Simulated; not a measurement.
Computed with an electronic-structure code, not measured. Plane-wave DFT: an element X is put into a periodic supercell of the crystal below and the atoms relax. X is one of the candidates, and is told by the neutral defect's formation energy over the elements (uncorrected), its moments where the run had spin, and its relaxed neighbours, eight at most.

```
cell
1.0
     2.4043    1.3881    4.3749
    -2.4043    1.3881    4.3749
     0.0000   -2.7762    4.3749
Al O
4 6
Direct
  0.1479 0.1479 0.1479
  0.3521 0.3521 0.3521
  0.6479 0.6479 0.6479
  0.8521 0.8521 0.8521
  0.9438 0.5562 0.2500
  0.4438 0.7500 0.0562
  0.5562 0.2500 0.9438
  0.2500 0.9438 0.5562
  0.7500 0.0562 0.4438
  0.0562 0.4438 0.7500
```

| quantity | value |
| --- | --- |
| host atoms in supercell | 40 |
| functional | PBE |
| wave cutoff | 420 eV |
| k mesh | 2, 2, 2 |
| k shift | 0.5, 0.5, 0.5 mesh steps |
| gaussian smearing | 0.02 eV |
| start displacement | 0 angstrom |
| electrons started on | no chosen atoms |
| candidate elements | H, Li, C, Mn, Y, Hf |
| found formation energy | 1.004 eV |
| found largest move from host sites | 0.311 angstrom |

```csv
supercell vector,supercell times a (host cell vectors),supercell times b (host cell vectors),supercell times c (host cell vectors)
A,-1,1,1
B,1,-1,1
C,1,1,-1
```

```json
{"change element": "X", "change kind": "on Al", "change place a (host cell vectors)": "0.1479", "change place b (host cell vectors)": "0.1479", "change place c (host cell vectors)": "0.1479"}
```

```
found neighbour element  found neighbour distance (angstrom)
                      O                                2.064
                      O                                2.064
                      O                                2.064
                      O                                2.294
                      O                                2.294
                      O                                2.294
                     Al                                2.947
                     Al                                2.952
```

Task: Which element is X?

Result: Y.

Caveats: the atoms kept the symmetry of the start, so a distorted state could lie lower; the supercell is small.

Time and hardware: 4 timed runs behind this (inputs of 10 to 40 atoms) took 1.3 to 17 s of wall time each, on 8 threads of Arm Neoverse V1. Of these: PBE single point (40 atoms), 1.3 s; PBE cell relaxation (10 atoms), 3.4 s; PBE relaxation (40 atoms), 17 s. Launch command: `dft run input.yaml --threads 8 --pin off --max-ram 16384MiB --backend cpu --events-out ev --progress --plain --runs-dir out`. The times give a sense of scale, and aren't a controlled comparison. The machines were shared, and the program was a development build.
